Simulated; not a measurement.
Crystal: Cr.

```
Cr
1.0
     2.72082    0.03896   -0.01002
    -1.32666    2.32403    0.04013
    -0.01628    0.06590    4.41384
Cr
2
Direct
  0.66667 0.33333 0.75000
  0.33333 0.66667 0.25000
```

The cell isn't the ideal one: cell strained at random at fixed volume.

* Program: an electronic-structure code
* Task: relaxation of cell and atoms
* Functional: PBE
* Potentials or basis: all-electron LAPW, scalar-relativistic
* Basis error allowed: 0.001 eV/atom
* k mesh: 8 × 8 × 5
* Occupations: gaussian, width 0.01 eV
* Spin: non-collinear spin, antiferromagnetic start
* Starting moments: [[1.732, 1.732, 1.732], [-1.732, -1.732, -1.732]] μB
* Hubbard terms: Cr d U = 3 eV

At the start: volume 14.07 Å³/atom.

How do energy, volume and symmetry change on relaxing?

Over 8 steps the energy falls by 504.7 meV/atom and the volume is 19.31 Å³/atom (+37.3 %); space group Cmcm (No. 63, to 0.05 Å); moment 0.00 μB per cell.

The path:
```tsv
step	energy change (eV)	largest force (eV/Å)	volume (Å³)
1	0.0000	0.1014	28.13
2	-0.6032	0.0513	31.32
3	-0.9116	0.0278	34.77
4	-1.0055	0.1381	38.32
5	-1.0086	0.0051	38.42
6	-1.0091	0.0033	38.58
7	-1.0091	0.0006	38.63
8	-1.0094	0.0006	38.63
```

Final structure:
```
Cr
1.0
     3.12518    0.02884   -0.00281
    -1.53738    2.66433    0.00463
    -0.00573    0.01216    4.61431
Cr
2
Direct
  0.67428 0.33693 0.75001
  0.32572 0.66307 0.24999
```

Caveat: the k mesh is thin for a metal, which can move the energy by tens of meV per atom; the magnetic state may not be the lowest; the electronic state changed during the relaxation; the volume moved by over 15 %; U is the effective U less J, on atomic orbitals that reach past the spheres; the U is typed as a test and isn't derived for this compound.

Cost: a run of the PBE+U cell relaxation behind this (2 atoms in its input) took 39 min on 2 threads of Arm Neoverse V1, with a peak memory of 2.6 GiB. The command was `dft run input.yaml --threads 2 --pin off --max-ram 6144MiB --backend cpu --events-out ev --progress --plain --runs-dir out`. The host was shared with other jobs. The program was a development build.
